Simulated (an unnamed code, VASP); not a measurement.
**Na3Cl: VASP beside the unnamed code**

```
Na Cl
1.0
     3.48642    0.00000    0.00000
     0.00000    3.48642    0.00000
     0.00000    0.00000    9.48697
Na Cl
3 1
Cartesian
  0.0000 0.0000 4.7435
  1.7432 1.7432 7.8331
  1.7432 1.7432 1.6539
  0.0000 0.0000 0.0000
```

Alike in both runs: task single point; functional PBE; k mesh 1 × 1 × 1; occupations gaussian, width 0.1 eV; no spin polarisation.

|  | VASP | unnamed code |
| --- | --- | --- |
| version | VASP 6.6.1 | unnamed code |
| potentials or method | VASP PAW PBE potentials, release 64 (Na_pv, Cl) | scalar-relativistic, plane waves, norm-conserving potentials |
| plane-wave cutoff (eV) | 520 | 1197 |
| valence electrons in the cell | 28 | 34 |

VASP gave:

- gap on the k mesh at the Fermi level (eV): 2.06
- least direct gap on the mesh (eV): 2.06
- pressure (GPa): 2.7
- largest component of the traceless stress (GPa): 4.71
- rms of the force components (eV/Å): 0.195

What did the unnamed code give for the same quantities?

gap on the k mesh at the Fermi level (eV): 2.05; least direct gap on the mesh (eV): 2.05; pressure (GPa): 2.6; largest component of the traceless stress (GPa): 4.67; rms of the force components (eV/Å): 0.192.

Atom by atom the forces differ by 0.003 eV/Å (rms over components). The functional is the same, so the differences come from potentials, cutoffs and numerics. The two sets of potentials don't hold the same shells in valence.

Caveats: the k mesh is coarse (spacing up to 1.80 Å⁻¹), so the values aren't converged; an odd mesh through Γ misses points on the zone boundary, where band edges often lie.

Run times:

|  | VASP | unnamed code |
| --- | --- | --- |
| wall time | not given | 3 s |
| run on | 1 core | 1 thread |
| processor | AMD EPYC 9R45 (Zen 5) | not recorded |
| launch command | `mpirun -np 1 vasp_gam > vasp.out` | `dft run input.yaml --threads 1 --pin off --max-ram 1331MiB --backend cpu --events-out ev --progress --plain --runs-dir out` |

Each time is that of a single run on a host shared with other jobs, which can slow it. A time includes anything else that the run computed. The unnamed code was a development build. These times show the scale of the cost.
